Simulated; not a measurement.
**Notes on SrN**

```xyz
8
Lattice="6.8205 1.9304 0.0000 6.8205 -1.9304 0.0000 0.5598 0.0000 -6.7902" Properties=species:S:1:pos:R:3 pbc="T T T"
N     0.8146    0.0000   -6.2246
N    13.3862    0.0000   -0.5656
Sr    5.3632    0.0000   -6.1655
Sr    8.8377    0.0000   -0.6247
N     3.4705    0.0000   -1.7071
N    10.7304    0.0000   -5.0831
Sr    2.4408    0.0000   -4.1244
Sr   11.7601    0.0000   -2.6658
```

Method: PBEsol, no spin polarisation; PAW, plane waves to 420 eV, 7×7×4 Γ-centred mesh, methfessel-paxton occupations (width 0.0509 eV), atoms fixed.

- Forces: The largest is on N1 (and as large on other atoms): 1.41 eV/Å, components (-0.45, 0.00, -1.34). It makes 6° with the line to a nearest neighbour, N2 at 1.24 Å, pointing towards it.
- Electronic structure: It is a metal, with about 4.8 states/eV a cell as the mean within 0.25 eV of the Fermi level, mostly N p (74 %).
- Charges: Bader charges in e: Sr +1.23 to +1.34, N -1.87 to -0.70. In the mean Sr gives up most and N takes most.
- Stress: The pressure is -4.2 GPa (compression positive), so with the atoms held at these fractions the cell would first shrink; the forces are large, so a full relaxation may end otherwise. The principal stresses -5.4, -4.1, -3.1 GPa differ, so its shape would change too.

Origin: a database entry at a rescaled volume. Caveats: many states at the Fermi level without spin polarisation, so a magnetic state may lie lower.

The run behind this (8 atoms in its input) took 1.9 min (wall time) on one thread (processor not recorded). The program was a development build.
